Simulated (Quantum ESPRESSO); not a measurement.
## LiO under changes of volume

One of the cells (7.608 Å³/atom); the others are scaled copies at fixed shape and fractional positions:

```
O Li
1.0
     2.67161    0.00000    0.00000
     0.00000    2.67161    0.00000
     0.00000    0.00000    2.13188
O Li
1 1
Direct
  0.50000 0.50000 0.50000
  0.00000 0.00000 0.00000
```

The cell comes from a database or a generator and needn't be the stable form of this composition.

```yaml
Program: Quantum ESPRESSO 7.5
Functional: PBE
Potentials_or_basis: SSSP 1.3 efficiency PBE
Cutoff: 748 eV
Density_cutoff: 5987 eV
k_mesh: 10 × 10 × 12
Occupations: fermi-dirac, width 0.05 eV
Spin: no spin polarisation
```

```tsv
volume (Å³/atom)	energy over the lowest point (meV/atom)	pressure (GPa)
7.152	4.68	4.6
7.304	1.29	2.3
7.456	0.00	0.2
7.608	0.60	-1.7
7.760	2.90	-3.4
7.912	6.72	-4.9
8.065	?	?
```

What does the run at 8.065 Å³/atom give?

Energy over the lowest point 11.92 meV/atom; pressure -6.2 GPa.

Worked out: A Birch-Murnaghan fit of order 3 (a polynomial in V^(-2/3)) to the other rows has its minimum at 7.48 Å³/atom with B0 = V·E''(V) = 96 GPa and B' = 4.3 at fixed shape and positions, which overstates the stiffness. It gives 11.95 meV/atom at 8.065 Å³/atom, against the run's 11.92, and -dE/dV = -6.2 GPa, against -6.2.

Energies are extrapolated to zero smearing.

Caveats: an odd number of electrons without spin polarisation forces a metal; a magnetic or distorted state may lie lower.

Run times: 7 timed runs behind this (PBE single point; inputs of 2 atoms) took 9.2 to 11 s of wall time each (median 10 s), on one thread of Arm Neoverse V2. Launch command: `OMP_NUM_THREADS=1 pw.x -in pw.in > pw.out`. The hosts were shared with other jobs.
